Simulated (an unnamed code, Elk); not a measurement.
## What spin–orbit coupling does to the bands of AlRu

```
CELL_PARAMETERS angstrom
2.99160 0.00000 0.00000
0.00000 2.99160 0.00000
0.00000 0.00000 2.99160
ATOMIC_POSITIONS crystal
Al 0.00000 0.00000 0.00000
Ru 0.50000 0.50000 0.50000
```

Atom numbers follow the list: Al1, Ru2.

The cell is COD entry 1527371, as deposited and not checked against the literature; nothing was relaxed.

Spin polarisation is left out, and whether a magnetic state lies lower isn't shown here.

Methods: DFT, PBE, all-electron APW+lo, Dirac cores, scalar-relativistic bands (Elk 11.2.3 with local patches); DFT, PBE, all-electron APW+lo, Dirac cores, scalar-relativistic bands with second-variational spin-orbit coupling (Elk 11.2.3 with local patches).

Settings: a Γ-centred 10×10×10 k mesh, Fermi–Dirac smearing of 0.0816 eV, R·Kmax = 8 on the mean sphere radius, lmax = 10, no spin polarisation; Elk's stock basis has no local orbital for empty d or f shells, so empty levels can lie too high; the unnamed code's LAPW agrees with Elk's plain run of this crystal in finding no gap (where the two part, Elk's levels and gaps are left out).

Levels between -6 and 4 eV, each run counted from its own valence-band top where it has a gap, else its Fermi level. Scalar levels are listed once for both spins; with the coupling every spinor state is counted. Levels near the edges of the range can cross them.

Q: At Γ (0.000, 0.000, 0.000) the scalar-relativistic levels are -3.61 (×2), 0.15 (×3). What are they with spin–orbit coupling?

A: -3.62 (×4), 0.07 (×4), 0.29 (×2).

Q: At X (0.000, 0.500, 0.000) the scalar-relativistic levels are -5.88, -5.54, -2.80, -1.64 (×2), 0.40, 2.26. What are they with spin–orbit coupling?

A: -5.89 (×2), -5.54 (×2), -2.82 (×2), -1.71 (×2), -1.59 (×2), 0.40 (×2), 2.26 (×2).

Q: At R (0.500, 0.500, 0.500) the scalar-relativistic levels are -4.67 (×3), 1.59 (×2), 2.57. What are they with spin–orbit coupling?

A: -4.71 (×4), -4.63 (×2), 1.58 (×4), 2.56 (×2), 3.86 (×2).

Wall time with 2 atoms in the input: unnamed code, 16 s, on one thread (processor not recorded). The unnamed code was a development build.
